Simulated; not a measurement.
A 6-atom cell of LaOF started from a crystallographic database was relaxed with 4 functionals, cell and atoms free, the symmetry of the start kept (meshes: PBE 6×6×6, r2SCAN 6×6×6, PBEsol 6×6×6, LDA 6×6×6). No spin polarisation and no zero-point or thermal motion.

The PBE result:
```xyz
6
Lattice="2.0328 1.1736 6.7920 -2.0328 1.1736 6.7920 0.0000 -2.3472 6.7920" Properties=species:S:1:pos:R:3 pbc="T T T"
La    0.0000    0.0000    5.2723
La    0.0000    0.0000   15.1036
O     0.0000    0.0000    7.6744
O     0.0000    0.0000   12.7015
F     0.0000    0.0000    2.6226
F     0.0000    0.0000   17.7533
```

It is trigonal, R-3m (No. 166); conventional cell a = 4.066 Å, c = 20.376 Å, 16.20 Å³ an atom. La is surrounded by 4 O at 2.40–2.43 Å and 4 F at 2.59–2.65 Å; O is surrounded by 4 La at 2.40–2.43 Å; F is surrounded by 4 La at 2.59–2.65 Å.

Problem. Order the functionals by the relaxed volume, smallest first.
A. r2SCAN
B. PBE
C. PBEsol
D. LDA

Solution. D (15.09 Å³/atom), C (15.55 Å³/atom), A (15.95 Å³/atom), B (16.20 Å³/atom).

Problem. How does the cell change with LDA?

Solution. a = 3.977 Å, c = 19.830 Å; the volume differs by -6.9 % from PBE's. Around La lie 4 O at 2.37–2.38 Å and 4 F at 2.53–2.55 Å; around O lie 4 La at 2.37–2.38 Å; around F lie 4 La at 2.53–2.55 Å.

Problem. What lattice does r2SCAN give?

Solution. a = 4.050 Å, c = 20.215 Å; the volume differs by -1.6 % from PBE's. La is surrounded by 4 O at 2.41–2.42 Å and 4 F at 2.58–2.60 Å; O is surrounded by 4 La at 2.41–2.42 Å; F is surrounded by 4 La at 2.58–2.60 Å.

Problem. Held at the r2SCAN cell, what mean stress does LDA find, and does its sign point to its own minimum?

Solution. Yes. LDA -6.72 GPa, and its relaxed volume is -5.4 % from r2SCAN's. Compression counts positive, so a positive stress asks for a larger cell.

Wall-clock times with 6 atoms in the input: LDA single point, 4.7 s; PBE band structure, 6.5 s; LDA relaxation, 19 s; PBE relaxation, 24 s; PBEsol relaxation, 26 s; r2SCAN relaxation, 31 s. They ran on 2 threads of AMD EPYC 7R13 (Zen 3). Launch command: `dft run input.yaml --threads 2 --pin off --max-ram 29491MiB --backend cpu --events-out ev --progress --plain --runs-dir out`. This isn't a like-for-like benchmark. The hosts were shared with other jobs. The program was a development build.
